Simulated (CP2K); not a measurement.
## MgTe: atomic charges with M06-L+D3

Crystal: MgTe.

```
Te Mg
1.0
     4.20360    0.00000    0.00000
     2.10180    3.64043    0.00000
     2.10180    1.21348    3.43223
Te Mg
1 1
Direct
  0.50000 0.50000 0.50000
  0.00000 0.00000 0.00000
```

The cell comes from a database or a generator and needn't be the stable form of this composition.

```yaml
Program: CP2K 2026.2
Task: atomic charges
Functional: M06-L
Dispersion: D3
Potentials_or_basis: POTENTIAL_UZH Te GTH-SCAN-q6, Mg GTH-SCAN-q10; DZVP-MOLOPT-SR-GTH basis
Density_cutoff: 10204 eV
k_mesh: 8 × 8 × 8
Occupations: fermi-dirac, width 0.05 eV
Spin: no spin polarisation
SCF_solver: diagonalisation with k points
Quickstep_method: GAPW
EPS_DEFAULT: 1.0E-9
EPS_SCF: 1.0E-6
MAX_SCF: 100
SCF_GUESS: ATOMIC
k_points_reduced_by_the_point_group: yes
Mesh_centred_on_Gamma: yes
CHOLESKY: OFF
EPS_EIGVAL: 1.0E-7
MIXING_METHOD: BROYDEN_MIXING
MIXING_ALPHA: 0.4
NBUFFER: 8
NGRIDS: 4
Basis_sets: Te DZVP-MOLOPT-SR-GTH-q6, Mg DZVP-MOLOPT-SR-GTH-q10
Potentials: Te GTH-SCAN-q6 of POTENTIAL_UZH, Mg GTH-SCAN-q10 of POTENTIAL_UZH
D3_from_the_s-dftd3_library_D3_REFERENCE_CODE: yes
ADDED_MOS: "[10]"
Hirshfeld_SHAPE_FUNCTION: GAUSSIAN
VORONOI_RADII: VDW
REL_CUTOFF_Ry: 60 Ry
MIXING_BETA_1/bohr: 1.5 1/bohr
CUTOFF_of_the_grids: 750 Ry
Cutoff_radius_of_the_dispersion_sum_A: 20
```

```
Pressure               : 0.6 GPa
Band gap on the k mesh : 0.86 eV, indirect (least direct gap 2.67 eV)
Mulliken charges       : Te -0.68; Mg +0.68 e
Hirshfeld charges      : Te +0.62; Mg -0.62 e
Voronoi charges        : Te -0.98; Mg +0.98 e
```

Levels at points of the mesh, in eV from the valence-band top:
```
           k point  band 6  band 7  band 8  band 9  band 10  band 11
(0.00, 0.00, 0.00)   -0.02   -0.02   -0.02    2.86     9.55     9.55
(0.00, 0.00, 0.50)   -4.82   -0.44   -0.44    4.17     5.05     5.05
(0.00, 0.50, 0.50)   -4.15   -1.81   -1.81    0.86     6.99    11.48
```

It took 64 s on 1 thread of Arm Neoverse N1 (shared host), peak memory 0.43 GiB.

Caveat: Hirshfeld charges from Gaussian shapes aren't those from atomic densities; Mulliken charges move with the basis; the potentials were made for another functional, which shifts forces and pressure; spin-orbit coupling is left out, which moves the levels of the heavy elements; the basis of atomic orbitals isn't converged, which shifts pressures, moduli and gaps. A k mesh can miss the band edges.
